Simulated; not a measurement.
# Two-dimensional strain map in SrGaSiH

Level of theory: DFT LDA, scalar-relativistic, plane waves, PAW. Settings: plane waves to 420 eV, k-mesh 9×9×8 (Γ-centred), Gaussian smearing 0.03 eV. No spin polarisation. Energies are free energies at this smearing, counted from the undisturbed cell; pressure is positive in compression.

Zero of the scan (as given, not relaxed at this level; it stands at -4.2 GPa, and it needn't be the usual structure):

```
Sr Ga Si H
1.0
     4.18810    0.00000    0.00000
    -2.09405    3.62700    0.00000
     0.00000    0.00000    5.00250
Sr Ga Si H
1 1 1 1
Cartesian
  2.0940 3.6270 0.0000
  2.0940 1.2090 2.7484
  0.0000 2.4180 2.2231
  2.0940 1.2090 4.5178
```

The cell is strained by p along both x and y and by q along z, fractional coordinates fixed. Points are written (p, q).

Energy above the undisturbed cell in meV/atom (a dash: not computed):

```csv
p \ q,-0.050,-0.025,0.000,0.050
-0.050,6.3,1.3,3.4,24.5
0.000,-11.7,–,0.0,32.3
0.050,68.4,–,90.7,131.0
```

Pressure in GPa:

```csv
p \ q,-0.050,-0.025,0.000,0.050
-0.050,6.4,4.7,3.3,1.1
0.000,-2.2,–,-4.2,-5.5
0.050,-7.0,–,-8.3,-9.0
```

Gap on the k-mesh in eV:

| p \ q | -0.050 | -0.025 | 0.000 | 0.050 |
| --- | --- | --- | --- | --- |
| -0.050 | 0.30 | 0.44 | 0.48 | 0.24 |
| 0.000 | 0.19 | – | 0.35 | 0.60 |
| 0.050 | 0.27 | – | 0.34 | 0.11 |

Timing: 10 of the runs behind this (LDA single point; inputs of 4 atoms) took 19 to 31 s of wall time each (median 22 s), on one thread (processor not recorded). The program was a development build.
